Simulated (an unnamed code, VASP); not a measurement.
Ba2TiO4 in VASP and in the unnamed code

The input INCAR:

```
ALGO = Normal ; EDIFF = 1E-7
ENCUT = 520 ; GGA = PE
ISIF = 2 ; ISMEAR = -1
LASPH = T ; LCHARG = F
LREAL = F ; LWAVE = F
NBANDS = 37 ; NELM = 60
PREC = Accurate ; SIGMA = 0.05
```

KPOINTS

```
k-points
0
Gamma
  7 7 3
```

Contents of POSCAR:

```
Ba2TiO4
1.0
    3.9553270068      0.0000000000      0.0000000000
    0.0000000000      3.9553270068      0.0000000000
    0.0000000000      0.0000000000      8.7291683436
Ba Ti O
2 1 4
Direct
    0.0000000000      0.0000000000      0.2744290000
    0.0000000000      0.0000000000      0.7255710000
    0.5000000000      0.5000000000      0.5000000000
    0.5000000000      0.0000000000      0.5000000000
    0.5000000000      0.5000000000      0.2733830000
    0.5000000000      0.5000000000      0.7266170000
    0.0000000000      0.5000000000      0.5000000000
```

Contents of input.yaml:

```yaml
crystal:
  lattice:
    - [3.9553270068, 0.0, 0.0]
    - [0.0, 3.9553270068, 0.0]
    - [0.0, 0.0, 8.7291683436]
  atoms:
    - { symbol: Ba, position: [0.0, 0.0, 0.274429] }
    - { symbol: Ba, position: [0.0, 0.0, 0.725571] }
    - { symbol: Ti, position: [0.5, 0.5, 0.5] }
    - { symbol: O, position: [0.5, 0.0, 0.5] }
    - { symbol: O, position: [0.5, 0.5, 0.273383] }
    - { symbol: O, position: [0.5, 0.5, 0.726617] }
    - { symbol: O, position: [0.0, 0.5, 0.5] }
hamiltonian:
  xc: pbe
  pseudopotentials: { kind: paw }
kpoints:
  mp_grid: { grid: [7, 7, 3] }
scf:
  occupations: { method: fermi_dirac, width: 0.05 }
output:
  forces: true
  stress: true
  eigenvalues: true
```

Change from the starting cell: volume scaled by 0.98.

Alike in both runs: task single point; functional PBE; k mesh 7 × 7 × 3; occupations fermi-dirac, width 0.05 eV; no spin polarisation.

|  | VASP | unnamed code |
| --- | --- | --- |
| version | VASP 6.6.1 | unnamed code |
| potentials or method | VASP PAW PBE potentials, release 64 (Ba_sv, Ti_sv, O) | unnamed-code PAW |
| plane-wave cutoff (eV) | 520 | 420 |
| valence electrons in the cell | 56 | 56 |

```tsv
	VASP	unnamed code	unnamed code less VASP
gap on the k mesh at the Fermi level (eV)	1.95	1.96	+0.018
least direct gap on the mesh (eV)	1.99	2.03	+0.042
pressure (GPa)	1.9	0.6	-1.32
largest component of the traceless stress (GPa)	0.17	0.20	+0.027
rms of the force components (eV/Å)	0.051	0.026	-0.0254
```

Atom by atom the forces differ by 0.055 eV/Å (rms over components). With one functional, cell and mesh, what is left measures potentials, basis and numerics.

Caveats: spin-orbit coupling is left out, which moves the levels of the heavy elements; an odd mesh through Γ misses points on the zone boundary, where band edges often lie (VASP); odd divisions of the mesh miss points on the zone boundary, where band edges often lie, so the gap on the mesh can be too wide (unnamed code); the pressure holds a Pulay correction of +0.3 GPa for the finite cutoff (unnamed code).

How long it took:

|  | VASP | unnamed code |
| --- | --- | --- |
| wall time | not given | 1.1 s |
| run on | 1 core | 4 threads |
| processor | Intel Xeon Platinum 8259CL (Skylake/Cascade Lake) | Intel Xeon Platinum 8488C (Sapphire Rapids) |
| launch command | `mpirun -np 1 vasp_std > vasp.out` | `dft run input.yaml --threads 4 --pin off --max-ram 10240MiB --backend cpu --events-out ev --progress --plain --runs-dir out` |

Each time is that of a single run on a shared host, so it is rough. A time includes anything else that the run computed. The unnamed code was a development build.
